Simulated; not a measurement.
Input for the program (plane-wave DFT), NiAg2O2:

```yaml
crystal:
  lattice:
    - [1.5156318774, 0.8750504724, 7.7779535861]
    - [-1.5156318774, 0.8750504724, 7.7779535861]
    - [0.0, -1.7501009448, 7.7779535861]
  atoms:
    - { symbol: Ni, position: [0.0, 0.0, 0.0], spin: 1.02 }
    - { symbol: Ag, position: [0.785222, 0.785222, 0.785222] }
    - { symbol: Ag, position: [0.214778, 0.214778, 0.214778] }
    - { symbol: O, position: [0.619951, 0.619951, 0.619951] }
    - { symbol: O, position: [0.380049, 0.380049, 0.380049] }
basis:
  ecutwfc: 230
kpoints:
  mp_grid: { grid: [6, 6, 6] }
hamiltonian:
  xc: pbe
scf:
  occupations: { method: gaussian, width: 0.1 }
  lower_state_search: "off"
output:
  forces: true
  stress: true
  eigenvalues: true
  populations: true
magnetization:
  spin_polarized: true
```

Command:

```bash
dft run input.yaml --threads 1 --pin off --max-ram 1331MiB --backend cpu --events-out ev --progress --plain --runs-dir out
```

From the log (HF is the Harris–Foulkes energy, dr2 the density residual in eV):

```text
Warning: basis.ecutwfc = 230 eV is below the records' recommended 420 eV, and the density's cutoff is lower with it unless basis.ecutrho_ratio is high enough to keep the records' density cutoff: compare with a run at a higher cutoff
basis.fft_grid_basis auto: the FFT boxes are laid along the combinations [[1, 0, -1], [0, 1, -1], [0, 0, 1]] of the cell's own vectors, 3.031, 3.031 and 7.972 Å long. The dense box has 15×15×40 points. Along the cell's own vectors, as sized, it would have 40×40×40, 7.11 times as many. Of the 12 symmetry operations that the crystal satisfies within crystal.symmetry.tolerance (time reversal apart …
Pseudopotential: Ni, paw, valence charge 18, recommended cutoff 420 eV (normal)
Pseudopotential: Ag, paw, valence charge 19, recommended cutoff 420 eV (normal)
Pseudopotential: O, paw, valence charge 6, recommended cutoff 420 eV (normal)
Crystal: 5 atoms, lattice volume = 61.893 Å³
Basis set: ecut = 230 eV, 493 PW (Γ), FFT grids on a1−a3, a2−a3, a3, exchange–correlation on 30×30×80 points (8 copies of the dense FFT grid, shifted against one another)
Bands: 42, of which v1, the nominal top of the filled ones, is band 34 counted from 1 (33 counted from 0)
Symmetry: 12 space group operations
Space group: R-3m (ITA 166), of the structure as read, at distance tolerance 4.0e-5 Å
k-points: 32 of 216
Initial density: superposition of atomic densities
Starting moments: Σ|m| = 1.02 μB on 1 of 5 sites
SCF iter   1: HF=-22140.230203 eV  Δρ=1.58e-1 (↑9.36e-2 ↓1.58e-1) dr2=3.29e1  dr2_m=1.20e0  M=0.334 μB ∫|m|=0.345 μB
spin=Collinear: Kerker preconditioning applied to the charge; magnetization (m = ρ↑ − ρ↓) channel mixes plain (no charge-response kernel on spin).
SCF iter   2: HF=-22136.517050 eV  Δρ=5.31e-2 (↑5.31e-2 ↓4.98e-2) dr2=3.97e0  dr2_m=7.76e-2  M=0.713 μB ∫|m|=0.728 μB
SCF iter   3: HF=-22135.865371 eV  Δρ=3.76e-2 (↑2.60e-2 ↓3.76e-2) dr2=2.16e0  dr2_m=3.81e-2  M=0.856 μB ∫|m|=0.875 μB
SCF iter   4: HF=-22135.544086 eV  Δρ=1.87e-2 (↑1.48e-2 ↓1.87e-2) dr2=4.10e-1  dr2_m=4.96e-2  M=0.945 μB ∫|m|=0.980 μB
   ...
SCF iter  15: HF=-22135.497394 eV  Δρ=1.45e-5 (↑1.24e-5 ↓1.45e-5) dr2=2.88e-7  dr2_m=1.77e-8  M=1.081 μB ∫|m|=1.193 μB
SCF iter  16: HF=-22135.497394 eV  Δρ=8.28e-6 (↑7.56e-6 ↓8.28e-6) dr2=1.39e-7  dr2_m=6.23e-10  M=1.081 μB ∫|m|=1.193 μB
SCF iter  17: F=-22135.497394 eV  HF=-22135.497394 eV  Δρ=2.65e-6 (↑2.65e-6 ↓7.44e-7) dr2=6.22e-9  dr2_m=6.02e-10  M=1.081 μB ∫|m|=1.193 μB
SCF 1 converged in 17 iterations: F = -22135.497394 eV  dr2 = 6.22e-9
SCF converged after 17 iterations
Magnetization: 1.0812 μB (34.5406 up, 33.4594 down)
Absolute magnetization: 1.1946 μB (∫|ρ↑−ρ↓|, with the PAW one-centre terms)
Per-site moments (μB) at R_I (Å): [(0.9163, 0.8504), (-0.0054, 0.9996), (-0.0054, 0.9996), (0.0546, 0.8504), (0.0546, 0.8504)]
Free energy (F): -22135.497394 eV
E sigma→0 (E₀):  -22135.493577 eV
Entropy (-TS):   -0.007634 eV (-1.527 meV/atom)
Fermi energy:    13.737143 eV
--- Forces (eV/Å), atoms counted from 1 ---
  atom   1  Ni    -0.00000000     0.00000000    -0.00000000
  atom   2  Ag    -0.00000000    -0.00000000    -0.31968040
  atom   3  Ag     0.00000000     0.00000000     0.31968040
  atom   4  O      0.00000000    -0.00000000     1.75583692
  atom   5  O     -0.00000000     0.00000000    -1.75583692
--- Stress (GPa, compression-positive) ---
       -9.920794      -0.000000      -0.000000
        0.000000      -9.920794       0.000000
       -0.000000       0.000000      -2.324663
  P = ⅓ Tr σ = -7.3888 GPa (-73.888 kbar)
```

The inputs are trials, many of them unsound on purpose. Their numbers show the effect of the settings and aren't properties of the material.

Time and hardware: of two timed runs behind this (PBE single point; inputs of 5 atoms), the shorter took 20 s of wall time and the longer 44 s, on one thread (processor not recorded). The program was a development build.
